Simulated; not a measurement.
# ZrN, space group P6_3/mmc: a calculation of the elastic constants

Computed with an electronic-structure code through its Python package.

Input file `zrn.xyz`:
```text
4
Lattice="3.18724614 0.0 0.0 -1.59362307 2.76023613 0.0 0.0 0.0 5.49017149" Properties=species:S:1:pos:R:3 pbc="T T T"
Zr   -0.00000002    1.84015743    1.37254287
Zr    1.59362309    0.92007870    4.11762862
N     0.00000000    0.00000000    0.00000000
N     0.00000000    0.00000000    2.74508574
```

`run_elastic.py`
```python
"""Elastic constants of ZrN."""

import logging
import sys

import dft as az
import numpy as np

logging.basicConfig(stream=sys.stdout, format="%(levelname)s:%(name)s:%(message)s")
logger = logging.getLogger("zrn")
logger.setLevel(logging.INFO)


def main() -> None:
    structure = az.Crystal.from_extxyz("zrn.xyz")

    calc = (
        structure.calculation()
        .functional("LDA")
        .basis(450)
        .occupations("gaussian", width=0.15)
        .kpoints(16, 16, 8)
    )
    out = calc.elastic("relaxed-ion").run(threads=1, pin="off")
    elastic = out.elastic

    logger.info("C_ij (GPa), Voigt order xx yy zz yz xz xy")
    for row in elastic.c_gpa:
        print(" ".join(f"{value:8.1f}" for value in row))
    print("smallest eigenvalue of C:", round(elastic.stability.min_eigenvalue_gpa, 1), "GPa; tensor positive definite:", elastic.stability.min_eigenvalue_gpa > 0)
    # averaged moduli need a positive definite tensor
    if elastic.stability.min_eigenvalue_gpa > 0:
        m = elastic.moduli
        anisotropy = 5 * m.g_voigt_gpa / m.g_reuss_gpa + m.k_voigt_gpa / m.k_reuss_gpa - 6
        logger.info(f"Voigt K {m.k_voigt_gpa:.1f} G {m.g_voigt_gpa:.1f}; Reuss K {m.k_reuss_gpa:.1f} G {m.g_reuss_gpa:.1f}; universal anisotropy index {anisotropy:.3f}")


if __name__ == "__main__":
    main()
```

```console
$ python run_elastic.py
INFO:zrn:C_ij (GPa), Voigt order xx yy zz yz xz xy
   458.2    126.2    103.9      0.0      0.0      0.0
   126.2    458.2    103.9      0.0      0.0      0.0
   103.0    103.0    498.2      0.0      0.0      0.0
     0.0      0.0      0.0    109.6      0.0      0.0
     0.0      0.0      0.0      0.0    109.6      0.0
    -0.0      0.0      0.0      0.0      0.0    166.0
smallest eigenvalue of C: 109.6 GPa; tensor positive definite: True
INFO:zrn:Voigt K 231.2 G 149.1; Reuss K 231.1 G 141.1; universal anisotropy index 0.286
```

Reading the output:
- Spin is left out of this run.
- The cell isn't relaxed first, so the values belong to this volume.
- A positive definite tensor excludes instabilities under uniform strain alone; phonons elsewhere in the zone can still be imaginary.
- The cell stands under an uneven stress, so these stress-strain coefficients aren't symmetric, and eigenvalues smaller than that stress decide nothing.
- This cell is a computed structure, which may not be the phase found in nature.
- Shear constants of a metal converge slowly with the k-point mesh and can be wrong in sign on a coarse one; the constants belong to the cell that was strained.
- Timing: 11 min on 1 thread of Arm Neoverse V1 (shared host), peak memory 0.83 GiB.

(A comment or docstring line of the script was reworded after the run, the code is as it ran.)
